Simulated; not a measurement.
## Forms of LuH₂: one energy to predict

Method: DFT PBE, scalar-relativistic, plane waves, PAW. All cells share a 420 eV cutoff and Γ-centred k meshes spaced at most about 0.3 Å⁻¹ (about 0.25 or finer for metals, 2π included). No spin polarisation.

All energies are static (0 K, no zero-point motion). Rows are sorted by volume; energies count from the lowest form computed. Coordination counts H atoms around Lu (those within 1.25 times the shortest such distance or 1.15 times the sum of covalent radii; a plus sign parts nearer from farther groups).

```tsv
row	form	source	atoms	coordination	V (Å³/atom)	gap on mesh (eV)	ΔE (meV/atom)
1	Cu2Sb type, P4/nmm	invented	6	Lu 5+4	10.2	0	?
2	fluorite type, Fm-3m	COD	3	Lu 8	10.5	0	0
3	P6_3/mmc	invented	6	Lu 8	10.7	0	212
4	P6_3mc	invented	6	Lu 7	11.1	0	186
5	P6/mmm	invented	3	Lu 6	14.2	0	478
```

The cell of row 1:

```cif
data_structure
_symmetry_space_group_name_H-M 'P 1'
_symmetry_Int_Tables_number 1
_cell_length_a 3.3761
_cell_length_b 3.3761
_cell_length_c 5.3558
_cell_angle_alpha 90.000
_cell_angle_beta 90.000
_cell_angle_gamma 90.000
_cell_volume 61.04
loop_
_atom_site_label
_atom_site_type_symbol
_atom_site_fract_x
_atom_site_fract_y
_atom_site_fract_z
_atom_site_occupancy
Lu1 Lu 0.00000 0.50000 0.73731 1
Lu2 Lu 0.50000 0.00000 0.26269 1
H1 H 0.00000 0.00000 0.00000 1
H2 H 0.50000 0.50000 0.00000 1
H3 H 0.00000 0.50000 0.33553 1
H4 H 0.50000 0.00000 0.66447 1
```

Question: Estimate the missing energy, and say where the row ranks.

Answer: 203 meV/atom, which puts it above row 4 and below row 3. Counting H atoms around Lu, row 1 has Lu 5+4 and the lowest form (row 2) has Lu 8.

The lowest form is a structure that the Crystallography Open Database (COD) lists.

For metals, differences of a few meV/atom aren't resolved. With hydrogen, zero-point motion can shift such differences by 10 meV/atom or more. Cells relaxed within their symmetry can be saddle points. Some types were kept out of the candidates beforehand, so the set may lack a known form.
